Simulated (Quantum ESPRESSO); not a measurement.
## TiS under changes of volume

One of the cells (14.870 Å³/atom); the others are scaled copies at fixed shape and fractional positions:

```
Ti S
1.0
     3.26717    0.00000    0.00000
    -1.63359    2.82945    0.00000
     0.00000    0.00000    3.21706
Ti S
1 1
Direct
  0.66667 0.33333 0.00000
  0.00000 0.00000 0.50000
```

The cell comes from a database or a generator and needn't be the stable form of this composition.

| Quantity | Value |
| --- | --- |
| Program | Quantum ESPRESSO 7.5 |
| Functional | LDA |
| Potentials or basis | GBRV 1.5 LDA |
| Cutoff | 612 eV |
| Density cutoff | 4898 eV |
| k mesh | 9 × 9 × 8 |
| Occupations | fermi-dirac, width 0.05 eV |
| Spin | no spin polarisation |

```tsv
volume (Å³/atom)	energy over the lowest point (meV/atom)	pressure (GPa)
13.978	0.00	0.1
14.275	3.03	-3.3
14.572	12.04	-6.4
14.870	26.43	-9.1
15.167	45.60	-11.5
15.465	?	?
15.762	96.26	-15.6
```

Question: What does the run at 15.465 Å³/atom give?

Answer: Energy over the lowest point 69.03 meV/atom; pressure -13.7 GPa.

Worked out: A Birch-Murnaghan fit of order 3 (a polynomial in V^(-2/3)) to the other rows has its minimum at 13.99 Å³/atom with B0 = V·E''(V) = 170 GPa and B' = 4.4 at fixed shape and positions, which overstates the stiffness. It gives 69.06 meV/atom at 15.465 Å³/atom, against the run's 69.03, and -dE/dV = -13.7 GPa, against -13.7.

Energies are extrapolated to zero smearing.

Run times: 7 timed runs behind this (LDA single point; inputs of 2 atoms) needed 8 to 10 s of wall time each (median 9.6 s), on 2 MPI ranks of Arm Neoverse V1. Launch command: `OMP_NUM_THREADS=1 mpirun -n 2 pw.x -nk 2 -in pw.in > pw.out`. The hosts were shared with other jobs, which can slow a run.
